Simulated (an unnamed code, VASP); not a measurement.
# Two plane-wave programs on PbSe (Clausthalite)

```
Pb Se
1.0
     0.00000    3.06065    3.06065
     3.06065    0.00000    3.06065
     3.06065    3.06065    0.00000
Pb Se
1 1
Direct
  0.00000 0.00000 0.00000
  0.50000 0.50000 0.50000
```

Alike in both runs: task relaxation of cell and atoms; functional RPBE; dispersion D3(BJ); k mesh 8 × 8 × 8; occupations fermi-dirac, width 0.05 eV; no spin polarisation.

|  | VASP | unnamed code |
| --- | --- | --- |
| version | VASP 6.6.1 | unnamed code |
| potentials or method | VASP PAW PBE potentials, release 64 (Pb_d, Se) | unnamed-code PAW |
| plane-wave cutoff (eV) | 600 | 420 |
| valence electrons in the cell | 20 | 30 |

The unnamed code gave:

* gap on the k mesh at the Fermi level, each at its own relaxed structure (eV): 0.47
* relaxed volume (Å³/atom): 23.70
* relaxed cell length with the largest relative difference (Å): 4.062
* energy change over the relaxation (meV/atom): -191

Problem. Which values does VASP return?

Solution. gap on the k mesh at the Fermi level, each at its own relaxed structure (eV): 0.46; relaxed volume (Å³/atom): 23.74; relaxed cell length with the largest relative difference (Å): 4.064; energy change over the relaxation (meV/atom): -190.

The two sets of potentials don't hold the same shells in valence.

Caveats: the volume moved by over 15 %; spin-orbit coupling is left out, which as a rule narrows the gap of such compounds by several tenths of an eV; the volume moved by -17 % from the deposited cell, more than functionals usually miss; the PAW data sets were made with another functional, which shifts forces and pressure a little (VASP); the plane-wave basis is chosen anew once the cell has moved, so the energies of steps on either side of that aren't comparable (unnamed code); the PAW data sets come from PBE, with cores solved anew for the run's functional, which leaves a small shift of forces and pressure (unnamed code). A k mesh can miss the band edges.

Run times:

- unnamed code: 5.8 s of wall time on 2 threads of an Arm Neoverse V1, started by `dft run input.yaml --threads 2 --pin off --max-ram 5632MiB --backend cpu --events-out ev --progress --plain --runs-dir out`.

Each time is that of a single run on a host shared with other jobs, which can slow it. The unnamed code's time covers its whole relaxation, of 6 steps. The unnamed code was a development build. These times show the scale of the cost.
